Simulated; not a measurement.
Runs of the program on ZrS2. It takes space group P-3m1 (No. 164, trigonal). Conventional cell: a = 3.691 Å, b = 3.691 Å, c = 6.041 Å, α = 90.00°, β = 90.00°, γ = 120.00°. Zr (site symmetry -3m) has 6 S at 2.57 Å as nearest neighbours. Around S (site symmetry 3m) lie 3 Zr at 2.57 Å. The cell is a database's computed one.

| task | level | potentials or basis | spin | U | cell | k mesh | cutoff (eV) | smearing | driver | hubbard projectors | double counting | broadening | other keys | gap on the mesh (eV) | pressure (GPa) | largest force (eV/Å) |
| --- | --- | --- | --- | --- | --- | --- | --- | --- | --- | --- | --- | --- | --- | --- | --- | --- |
| relaxation of cell and atoms | PBEsol+D4+U | built-in PAW | collinear, ferromagnetic start | Zr d U_eff = 2.0 eV | relaxed from: cell strained at random at fixed volume | 6 × 6 × 4 | 420 | fermi-dirac 0.1 eV | chain | ortho-atomic (the default) | fll (the default) | - | hamiltonian.hubbard = {"sites": [{"species": "Zr", "l": "d", "u_eff":  | - | 0.0 | - |
| optical spectrum | RPBE+D3(BJ) | JTH PAW | off | - | as given | 8 × 8 × 5 | 990 | gaussian 0.1 eV | - | - | - | 0.1 eV | - | 1.11 | - | - |
| electric field gradients | r2SCAN-EpsX | built-in PAW | off | - | as given | 5 × 5 × 3 | 500 | methfessel-paxton 0.025 eV | chain | - | - | - | - | (a) | -0.4 | 0.11 |
| optical spectrum | RPBE+D3(BJ) | JTH PAW | off | - | as given | 8 × 8 × 5 | 990 | gaussian 0.1 eV | chain | - | - | 0.1 eV | - | 1.11 | - | - |
| single point | LDA+D3(BJ)+ATM | built-in PAW | SOC, no magnetisation | - | atoms moved at random, drawn with an rms of 0.05 Å | 6 × 6 × 4 | 420 | gaussian 0.1 eV | chain | - | - | - | - | 0.89 | -6.4 | 0.47 |

Problem. Fill in the values left out.

Solution. (a) 2.21.

Caveats: odd divisions of the mesh miss points on the zone boundary, where band edges often lie, so the gap on the mesh can be too wide (some runs); spectra need much finer meshes, so this one isn't converged (some runs); independent-particle spectra lack excitons (some runs); the starting moments weren't kept (some runs); the PAW data sets were made with another functional, which shifts forces and pressure a little (some runs); the thresholds are loose for stress (some runs); the potentials were made for another functional, which shifts forces and pressure (some runs).

A k mesh can miss the band edges, and rows without SOC leave out spin-orbit coupling on Zr.

Time and hardware: 5 timed runs behind this (inputs of 3 atoms) needed 20 s to 2.4 min of wall time each (median 62 s), on 2 threads of Arm Neoverse V2. Among them: PBEsol+D4 cell relaxation, 40 s. The hosts were shared, and the program was a development build.
